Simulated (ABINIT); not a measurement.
# AlAs (P1) in ABINIT: convergence with nband

Aim: find how far nband must go before the results for AlAs settle, at PBE. This setting moves, with any that are tied to it; all else stays.

Program: ABINIT 10.8.3 (patched build). These are calculated values, not measurements. Logs are shortened: lines on timing, memory, paths and dates and some standing lists are left out, and cuts for length are marked. The log counts tension as positive stress, the text compression.

### Step 1. The cell of the first run

The typed cell holds 2 atoms: a = 4.003 Å, b = 4.003 Å, c = 4.003 Å, α = 60.00°, β = 60.00°, γ = 60.00°.

The cell isn't the ideal one: atoms moved at random, drawn with an rms of 0.05 Å.

### Step 2. With nband 5

Input file run.abi:

```
# Pseudopotentials
pp_dirpath "./"
pseudos "As.GGA_PBE-JTH_sp.xml, Al.GGA_PBE-JTH.xml"

# Structure
acell 4.0027900669 4.0027900669 4.0027900669 Angstrom
rprim
     0.0000000000     0.7071067812     0.7071067812
     0.7071067812     0.0000000000     0.7071067812
     0.7071067812     0.7071067812     0.0000000000
ntypat 2
znucl 33 13
natom 2
typat 1 2
xred
     0.7472910000     0.7518220000     0.7376560000
    -0.0028870000    -0.0117860000     0.0060310000
chkprim 0
chksymtnons 0
tolsym 1.0e-6

# Plane-wave basis
ecut 15.0
pawecutdg 30.0
pawxcdev 0

# k points
kptopt 1
ngkpt 8 8 8
nshiftk 1
shiftk 0.0 0.0 0.0

# Exchange and correlation
ixc 11

# Bands and occupations
nband 5
occopt 3
tsmear 0.05 eV

# SCF cycle
nstep 100
tolvrs 1.0e-9

# Output
iomode 3
prtwf 0
prtden 0
prteig 0
prtebands 0
enunit 1
```

Potentials or basis: JTH PAW PBE v2.0 sp.

On the command line:

```sh
$ abinit run.abi > log 2>&1
```

run.abo:

```text
.Version 10.8.3 of ABINIT
 Symmetries : space group P1 (#  1); Bravais aP (primitive triclinic)
================================================================================
 Values of the parameters that define the memory need of the present run
     intxc =       0    ionmov =       0      iscf =      17    lmnmax =       8
     lnmax =       4     mgfft =      30  mpssoang =       2    mqgrid =    3001
     natom =       2  nloc_mem =       2    nspden =       1   nspinor =       1
    nsppol =       1      nsym =       1    n1xccc =       1    ntypat =       2
    occopt =       3   xclevel =       2
       mpw =         877          nfft =       27000          nkpt =         260
 PAW method is used; the additional fine FFT grid is defined by:
   mgfftf=        40    nfftf =     64000
================================================================================
================================================================================

--------------------------------------------------------------------------------
------------- Echo of variables that govern the present computation ------------
--------------------------------------------------------------------------------
 -outvars: echo values of preprocessed input variables --------
            acell      7.5641769659E+00  7.5641769659E+00  7.5641769659E+00 Bohr
              amu      7.49215900E+01  2.69815390E+01
          chkprim           0
      chksymtnons           0
             ecut      1.50000000E+01 Hartree
           enunit           1
                       outvar_i_n : Printing only first  50 k-points.
              ixc          11
                       outvar_i_n : Printing only first  50 k-points.
         kptrlatt        8    0    0      0    8    0      0    0    8
          kptrlen      6.05134157E+01
            natom           2
            nband           5
            ngfft          30      30      30
          ngfftdg          40      40      40
             nkpt         260
            nstep         100
             nsym           1
           ntypat           2
                       prtocc : prtvol=0, do not print more k-points.
           occopt           3
        pawecutdg      3.00000000E+01 Hartree
         pawxcdev           0
           prtden           0
        prtebands           0
           prteig           0
            prtwf           0
            rprim      0.0000000000E+00  7.0710678120E-01  7.0710678120E-01
                       7.0710678120E-01  0.0000000000E+00  7.0710678120E-01
                       7.0710678120E-01  7.0710678120E-01  0.0000000000E+00
          spgroup           1
           tolsym      1.00000000E-06
           tolvrs      1.00000000E-09
           tsmear      1.83746611E-03 Hartree
            typat      1  2
           useylm           1
                       outvars : Printing only first  50 k-points.
           xangst      4.2158185312E+00  4.2029939888E+00  4.2430894352E+00
                      -1.6288952000E-02  8.8987776001E-03 -4.1530459200E-02
            xcart      7.9667424206E+00  7.9425075477E+00  8.0182769603E+00
                      -3.0781658158E-02  1.6816252520E-02 -7.8481193772E-02
             xred      7.4729100000E-01  7.5182200000E-01  7.3765600000E-01
                      -2.8870000000E-03 -1.1786000000E-02  6.0310000000E-03
            znucl       33.00000   13.00000

================================================================================

 chkinp: Checking input parameters for consistency.

[... 126 lines left out ...]
      -0.002887000000     -0.011786000000      0.006031000000
 rms dE/dt=  4.4116E-02; max dE/dt=  7.2294E-02; dE/dt below (all hartree)
    1      -0.011890060796      0.021715453525     -0.072285852985
    2       0.011845707481     -0.021729891311      0.072294321172

 cartesian coordinates (angstrom) at end:
    1      4.21581853123722     4.20299398883711     4.24308943523747
    2     -0.01628895200014     0.00889877760008    -0.04153045920037

 cartesian forces (hartree/bohr) at end:
    1      0.00361767057852     0.00989782780683    -0.00767898459613
    2     -0.00361767057852    -0.00989782780683     0.00767898459613
 frms,max,avg= 7.5281990E-03 9.8978278E-03  -1.794E-06  1.002E-06  3.144E-06 h/b

 cartesian forces (eV/Angstrom) at end:
    1      0.18602810072184     0.50896676969711    -0.39486926431973
    2     -0.18602810072184    -0.50896676969711     0.39486926431973
 frms,max,avg= 3.8711556E-01 5.0896677E-01  -9.225E-05  5.155E-05  1.617E-04 e/A
 length scales=  7.564176965945  7.564176965945  7.564176965945 bohr
              =  4.002790066900  4.002790066900  4.002790066900 angstroms
 Fermi (or HOMO) energy (eV) =   2.73554   Average Vxc (eV)=  -9.10777
 Eigenvalues (   eV  ) for nkpt= 260  k points:
 kpt#   1, nband=  5, wtk=  0.00195, kpt=  0.0000  0.0000  0.0000 (reduced coord)
  -9.90449    1.76271    2.00332    2.12400    4.02307
 prteigrs : prtvol=0 or 1, do not print more k-points.

--- !EnergyTerms
iteration_state     : {dtset: 1, }
comment             : Components of total free energy in Hartree
kinetic             :  3.08986617133047E+00
hartree             :  8.05244135358009E-01
xc                  : -7.42104184046428E+00
Ewald energy        : -8.40898103009044E+00
psp_core            :  8.64917047610659E-01
local_psp           : -1.96923632866852E+00
PAW spherical_terms :  4.47379119034249E+00
internal            : -8.56544065458161E+00
'-kT*entropy'       : -1.33741646151289E-09
total_energy        : -8.56544065591903E+00
total_energy_eV     : -2.33077514055241E+02
...

--- !EnergyTermsDC
iteration_state     : {dtset: 1, }
comment             : '"Double-counting" decomposition of free energy'
band_energy         : -7.94753649054140E-01
Ewald energy        : -8.40898103009044E+00
psp_core            :  8.64917047610659E-01
xc_dc               : -4.46773312144537E+00
PAW spherical_terms :  4.24111099313955E+00
internal            : -8.56543975983974E+00
'-kT*entropy'       : -1.33741646151289E-09
total_energy_dc     : -8.56543976117716E+00
total_energy_dc_eV  : -2.33077489708075E+02
...

--- !EnergyTermsWithPAWCore
iteration_state     : {dtset: 1, }
comment             : 'Components of total free energy, including PAW core contributions'
Total energy        : -2.50383457320502E+03
Total energy DC     : -2.50383457231028E+03
Total energy (eV)   : -6.81328096675228E+04
Total energy DC (eV): -6.81328096431756E+04
...

 Cartesian components of stress tensor (hartree/bohr^3)
  sigma(1 1)= -9.76495368E-05  sigma(3 2)=  1.86312172E-05
  sigma(2 2)= -9.38411891E-05  sigma(3 1)=  5.40714183E-05
  sigma(3 3)= -9.55676320E-05  sigma(2 1)= -4.16999176E-05

-Cartesian components of stress tensor (GPa)         [Pressure=  2.8152E+00 GPa]
- sigma(1 1)= -2.87294856E+00  sigma(3 2)=  5.48149334E-01
- sigma(2 2)= -2.76090310E+00  sigma(3 1)=  1.59083605E+00
- sigma(3 3)= -2.81169681E+00  sigma(2 1)= -1.22685393E+00

== END DATASET(S) ==============================================================
================================================================================

 -outvars: echo values of variables after computation  --------
            acell      7.5641769659E+00  7.5641769659E+00  7.5641769659E+00 Bohr
           etotal     -8.5654397612E+00
            fcart      3.6176705785E-03  9.8978278068E-03 -7.6789845961E-03
                      -3.6176705785E-03 -9.8978278068E-03  7.6789845961E-03
            rprim      0.0000000000E+00  7.0710678120E-01  7.0710678120E-01
                       7.0710678120E-01  0.0000000000E+00  7.0710678120E-01
                       7.0710678120E-01  7.0710678120E-01  0.0000000000E+00
           strten     -9.7649536845E-05 -9.3841189095E-05 -9.5567632021E-05
                       1.8631217187E-05  5.4071418334E-05 -4.1699917613E-05
           xangst      4.2158185312E+00  4.2029939888E+00  4.2430894352E+00
                      -1.6288952000E-02  8.8987776001E-03 -4.1530459200E-02
             xred      7.4729100000E-01  7.5182200000E-01  7.3765600000E-01
                      -2.8870000000E-03 -1.1786000000E-02  6.0310000000E-03
 Calculation completed.
```

Run time: 30 s. Hardware: 1 thread of Arm Neoverse V2, shared host; peak memory 0.13 GiB.

What came out:

| Item | Value |
| --- | --- |
| Free energy | -233.0775 eV |
| Pressure | 2.8 GPa |
| Largest force | 0.671 eV/Å |
| Band gap on the k mesh | 1.26 eV, indirect (least direct gap 1.90 eV) |
| Valence electrons inside the program's atomic spheres | As 2.81; Al 0.75 |

### Step 3. With nband 6

Changes to run.abi since step 2:

```diff
@@ -36,3 +36,3 @@
 # Bands and occupations
-nband 5
+nband 6
 occopt 3
```

Potentials or basis: JTH PAW PBE v2.0 sp.

On the command line:

```sh
$ abinit run.abi > log 2>&1
```

Wall time 34 s (1 thread of Arm Neoverse V2, shared host); peak memory 0.13 GiB.

Results (log left out):

| Property | Result |
| --- | --- |
| Free energy | -233.0775 eV |
| Pressure | 2.8 GPa |
| Largest force | 0.671 eV/Å |
| Band gap on the k mesh | 1.26 eV, indirect (least direct gap 1.90 eV) |
| Valence electrons inside the program's atomic spheres | As 2.81; Al 0.75 |

### Step 4. With nband 7

Changes to run.abi since step 3:

```diff
@@ -36,3 +36,3 @@
 # Bands and occupations
-nband 6
+nband 7
 occopt 3
```

On the command line:

```sh
$ abinit run.abi > log 2>&1
```

Run time: 40 s. Hardware: 1 thread of Arm Neoverse V2, shared host; peak memory 0.13 GiB.

The run converged. Its results:

- Free energy: -233.0775 eV
- Pressure: 2.8 GPa
- Largest force: 0.670 eV/Å
- Band gap on the k mesh: 1.26 eV, indirect (least direct gap 1.90 eV)
- Valence electrons inside the program's atomic spheres: As 2.81; Al 0.75

### Step 5. With nband 8

Changes to run.abi since step 4:

```diff
@@ -36,3 +36,3 @@
 # Bands and occupations
-nband 7
+nband 8
 occopt 3
```

On the command line:

```sh
$ abinit run.abi > log 2>&1
```

Run time: 45 s. Hardware: 1 thread of Arm Neoverse V2, shared host; peak memory 0.14 GiB.

Results (log left out):

| Quantity | Value |
| --- | --- |
| Free energy | -233.0775 eV |
| Pressure | 2.8 GPa |
| Largest force | 0.670 eV/Å |
| Band gap on the k mesh | 1.26 eV, indirect (least direct gap 1.90 eV) |
| Valence electrons inside the program's atomic spheres | As 2.81; Al 0.75 |

### Step 6. With nband 9

Changes to run.abi since step 5:

```diff
@@ -36,3 +36,3 @@
 # Bands and occupations
-nband 8
+nband 9
 occopt 3
```

Potentials or basis: JTH PAW PBE v2.0 sp.

On the command line:

```sh
$ abinit run.abi > log 2>&1
```

Run time: 51 s. Hardware: 1 thread of Arm Neoverse V2, shared host; peak memory 0.14 GiB.

The run converged. Its results:

```yaml
Free_energy: -233.0775 eV
Pressure: 2.8 GPa
Largest_force: 0.670 eV/Å
Band_gap_on_the_k_mesh: 1.26 eV, indirect (least direct gap 1.90 eV)
Valence_electrons_inside_the_program's_atomic_spheres: As 2.81; Al 0.75
```

### Step 7. With nband 12

Changes to run.abi since step 6:

```diff
@@ -36,3 +36,3 @@
 # Bands and occupations
-nband 9
+nband 12
 occopt 3
```

On the command line:

```sh
$ abinit run.abi > log 2>&1
```

Wall time 67 s (1 thread of Arm Neoverse V2, shared host); peak memory 0.15 GiB.

The run converged. Its results:

```yaml
Free_energy: -233.0775 eV
Pressure: 2.8 GPa
Largest_force: 0.670 eV/Å
Band_gap_on_the_k_mesh: 1.26 eV, indirect (least direct gap 1.90 eV)
Valence_electrons_inside_the_program's_atomic_spheres: As 2.81; Al 0.75
```

### Step 8. With nband 18

Changes to run.abi since step 7:

```diff
@@ -36,3 +36,3 @@
 # Bands and occupations
-nband 12
+nband 18
 occopt 3
```

On the command line:

```sh
$ abinit run.abi > log 2>&1
```

It took 99 s on 1 thread of Arm Neoverse V2, shared host; peak memory 0.17 GiB.

The run converged. Its results:

```yaml
Free_energy: -233.0775 eV
Pressure: 2.8 GPa
Largest_force: 0.670 eV/Å
Band_gap_on_the_k_mesh: 1.26 eV, indirect (least direct gap 1.90 eV)
Valence_electrons_inside_the_program's_atomic_spheres: As 2.81; Al 0.75
```

### Step 9. Result

```tsv
nband	energy less the tightest run, at zero smearing (meV/atom)	SCF cycles	CPU time (s)	peak memory (GiB)
5	0.00	10	30	0.13
6	0.00	10	34	0.13
7	0.00	10	39	0.13
8	0.00	10	45	0.14
9	0.00	10	51	0.14
12	0.00	10	67	0.15
18	0.00	10	99	0.17
```

Against the tightest run, the energy stays within 1 meV/atom from 5 on. The tightest run that finished is the yardstick and may itself not be fully converged.

Caveats: this set keeps more shells in the core, which shifts pressures and gaps.
